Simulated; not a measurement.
# Collinear states of MnSiNi

Theory: DFT PBE, scalar-relativistic, plane waves, PAW.

```
Mn Si Ni
1.0
     4.05641    0.00000    0.00000
    -2.02821    3.51296    0.00000
     0.00000    0.00000    4.84422
Mn Si Ni
2 2 2
Direct
  0.66667 0.33333 0.75000
  0.33333 0.66667 0.25000
  0.33333 0.66667 0.75000
  0.66667 0.33333 0.25000
  0.00000 0.00000 0.50000
  0.00000 0.00000 0.00000
```

| Item | Value |
| --- | --- |
| plane-wave cutoff | 420 eV |
| Γ-centred k-mesh | 12×12×8 |
| occupation rule | Gaussian smearing, 0.1 eV |
| list of starting moments (μB, in atom order) | 4 4 0 0 0 0 |
| check for lower electronic states after the SCF | off |

Each order was relaxed in cell and atoms. Signs run over the atoms with starting moments. Site moments are spin moments in atom-centred spheres that scale with the neighbour distance. The states are those that the runs reached from these starts; a lower one can exist.

Problem. Starts tried: no spin; ferromagnetic; antiferromagnetic in the cell, signs +-. Which state comes out lowest, and what are the moments?

Solution. The lowest state is ferromagnetic, reached from the start “ferromagnetic”, with site moments (μB) Mn +1.96 (×2), Si -0.06 (×2), Ni +0.16 (×2).

```csv
start,ends,energy above lowest (meV/atom),site moments (μB),gap on mesh (eV),volume (Å³/atom)
no spin,non-magnetic,49.7,none over 0.05,metal,11.16
ferromagnetic,ferromagnetic,0.00,"Mn +1.96 (×2), Si -0.06 (×2), Ni +0.16 (×2)",metal,11.55
"antiferromagnetic in the cell, signs +-",antiferromagnetic,29.7,"Mn +1.60, Mn -1.60",metal,11.46
```

Cost: 3 runs of about 8.2 core-minutes in all, on Intel Xeon (Skylake/Cascade Lake) (shared hosts).